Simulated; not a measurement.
CoPd:

```
Pd Co
1.0
     1.34593    0.77707    4.29392
    -1.34593    0.77707    4.29392
     0.00000   -1.55415    4.29392
Pd Co
1 1
Cartesian
  0.0000 0.0000 6.4409
  0.0000 0.0000 0.0000
```

The cell comes from a database or a generator and needn't be the stable form of this composition.

Base run:

```yaml
Program: an electronic-structure code
Functional: PBEsol
Potentials_or_basis: all-electron PAW datasets made for the crystal
Cutoff: 280 eV (chosen from the basis error)
k_mesh: 11 × 11 × 11
Occupations: fermi-dirac, width 0.05 eV
Spin: collinear spin, ferromagnetic start
Starting_moments: "[0.0, 2.0] μB"
```

Its results: pressure -10.1 GPa; net moment 2.19 μB per cell; site moments Pd +0.30; Co +1.98 μB.

Task: The run is repeated on the same cell with these changes: potentials or basis from all-electron PAW datasets made for the crystal to all-electron LAPW, non-relativistic. What comes out?

Result: Pressure -3.0 GPa; net moment 2.14 μB per cell; site moments Pd +0.26; Co +1.95 μB.

Caveats: relativity is left out, which matters for the heavier elements (some runs).

The runs don't all hold the same shells in valence.

Run times: of two timed runs behind this (PBEsol band structure; inputs of 2 atoms), the shorter took 38 s of wall time and the longer 46 s, on 2 threads of Arm Neoverse V2. The hosts were shared, so the times are rough. The program was a development build.
